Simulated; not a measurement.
CaGe₂: strain energy, fitted

CaGe₂, P-3m1, a = 4.005 Å, c = 4.855 Å. The structure is a Materials Project entry; whether it is the stable form wasn't checked. The program: PBEsol, PAW, 420 eV, Γ-centred 12×12×10 mesh on 3 atoms, Gaussian smearing 0.10 eV; no spin polarisation. Series: uniaxial strain along c, with a, b and atoms relaxed; x is the strain in per cent. y is the free energy over the unstrained cell, V0 = 22.484 Å³/atom.

```
x (%) y (meV/atom)
 -3.0          3.39
 -2.0             ?
 -1.0          0.34
  0.0          0.00
  1.0          0.41
  2.0          1.57
```

Task: Fit y = c2 x² + c3 x³ to the other rows, turn c2 into a modulus, and predict the missing energy.

Result: Least squares on the rows shown. y = 0.3860 x² + 0.003213 x³. In eV per unit strain² c2 is 3.860; this is Young's modulus along the axis (E = ½ Y V0 ε²): 2 × 3.860 × 160.2 / (22.484) = 55 GPa. With a term in x⁴ added, the coefficient of x² becomes 0.3659, 5 % less, which shows how far this figure hangs on the form. At x = -2.0 the fit asked for gives 1.52 meV/atom. The run gave 1.45 meV/atom, so the fit is 0.07 meV/atom too high, a small miss on the scale of the series.

Wall-clock times with 3 atoms in the input, where recorded: PBEsol single point, 7 s; PBEsol cell relaxation (5 runs), 94 s to 2.3 min each. They ran on one thread (processor not recorded). Each time covers all that its run computed. The program was a development build.
